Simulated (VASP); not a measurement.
Set up this calculation in VASP 6.6.1, as the native input.

| Property | Result |
| --- | --- |
| Task | single point |
| Functional | PBE |
| Dispersion | D3(BJ) |
| Potentials or basis | VASP PAW PBE potentials, release 64 (B, N) |
| Cutoff | 520 eV |
| k mesh | 12 × 12 × 6 |
| Occupations | gaussian, width 0.05 eV |
| Spin | no spin polarisation |
| Dipole correction | no |
| Further INCAR settings | ALGO = Fast; EDIFF = 1e-06; NBANDS = 16 |

The structure of BN lies in POSCAR:

```
BN
1.0
    2.3573577322      0.0000000000      0.0000000000
   -1.1786788661      2.0415316819      0.0000000000
    0.0000000000      0.0000000000      3.9091957216
B N
2 2
Direct
    0.6666666667      0.3333333333      0.0010493406
    0.3333333333      0.6666666667      0.5010493406
    0.6666666667      0.3333333333      0.3739506594
    0.3333333333      0.6666666667      0.8739506594
```

Measurements of this composition are mostly on another form, of space group No. 194.

These files were run (other wordings do the same):

INCAR

```
PREC = Accurate
ENCUT = 520
EDIFF = 1E-6
ISMEAR = 0
SIGMA = 0.05
LREAL = F
LASPH = T
NELM = 60
ALGO = Fast
ISIF = 2
LWAVE = F
LCHARG = F
GGA = PE
IVDW = 12
NBANDS = 16
```

KPOINTS

```
regular mesh
0
Gamma
  12 12 6
```

Potentials or basis: VASP PAW PBE potentials, release 64 (B, N).

The run is started by

```console
$ cat potpaw_PBE.64/B/POTCAR potpaw_PBE.64/N/POTCAR > POTCAR
$ mpirun -np 1 vasp_std > vasp.out
```

Results of the run:

The pressure is 128.4 GPa and the band gap on the k mesh is 4.55 eV, indirect (least direct gap 9.27 eV). The dispersion energy per atom is -0.263 eV.

Caveat: the pressure on the cell as given is tens of GPa.

Wall time 16 s on 1 thread of Intel(R) Xeon(R) Platinum 8488C (Sapphire Rapids) (shared host), peak memory 0.15 GiB.
